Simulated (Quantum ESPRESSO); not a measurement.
## CaMn2P2 under changes of volume

One of the cells (16.913 Å³/atom); the others are scaled copies at fixed shape and fractional positions:

```
Mn Ca P
1.0
     3.79455    0.00000    0.00000
    -1.89728    3.28618    0.00000
     0.00000    0.00000    6.78174
Mn Ca P
2 1 2
Direct
  0.66667 0.33333 0.38335
  0.33333 0.66667 0.61665
  0.00000 0.00000 0.00000
  0.33333 0.66667 0.28199
  0.66667 0.33333 0.71801
```

The cell is a database's computed one.

| Quantity | Value |
| --- | --- |
| Program | Quantum ESPRESSO 7.5 |
| Functional | PBE |
| Potentials or basis | GBRV 1.5 PBE |
| Cutoff | 612 eV |
| Density cutoff | 4898 eV |
| k mesh | 8 × 8 × 4 |
| Occupations | fermi-dirac, width 0.05 eV |
| Spin | collinear spin, ferromagnetic start |
| Starting moments | [4.0, 4.0, 0.0, 0.0, 0.0] μB |

| volume (Å³/atom) | energy over the lowest point (meV/atom) | pressure (GPa) | moment (μB per cell) | largest force (eV/Å) |
| --- | --- | --- | --- | --- |
| 15.898 | ? | ? | ? | ? |
| 16.237 | 6.59 | 3.7 | 3.60 | 0.168 |
| 16.575 | 1.21 | 1.5 | 3.75 | 0.066 |
| 16.913 | 0.00 | -0.4 | 3.94 | 0.035 |
| 17.251 | 2.31 | -2.0 | 4.14 | 0.080 |
| 17.590 | 7.83 | -3.5 | 4.32 | 0.152 |
| 17.928 | 16.33 | -4.8 | 4.48 | 0.223 |

Q: What does the run at 15.898 Å³/atom give?

A: Energy over the lowest point 17.27 meV/atom; pressure 6.3 GPa; moment 3.49 μB per cell; largest force 0.298 eV/Å.

Worked out: A Birch-Murnaghan fit of order 3 (a polynomial in V^(-2/3)) to the other rows has its minimum at 16.86 Å³/atom with B0 = V·E''(V) = 87 GPa and B' = 4.6 at fixed shape and positions, which overstates the stiffness. It gives 16.47 meV/atom at 15.898 Å³/atom, against the run's 17.27, and -dE/dV = 5.8 GPa, against 6.3. A parabola through the other rows of the moment, of slope 0.53 μB per Å³/atom there, extrapolates to 3.41 μB, against the run's 3.49.

Energies are extrapolated to zero smearing.

Caveats: only a ferromagnetic start was run, and an antiferromagnetic order may lie lower in energy.

Run times: 7 timed runs behind this (PBE single point; inputs of 5 atoms) took 2 to 2.2 min of wall time each (median 2.1 min), on 2 MPI ranks of Arm Neoverse V1. Launch command: `OMP_NUM_THREADS=1 mpirun -n 2 pw.x -nk 2 -in pw.in > pw.out`. The hosts were shared with other jobs, which can slow a run.
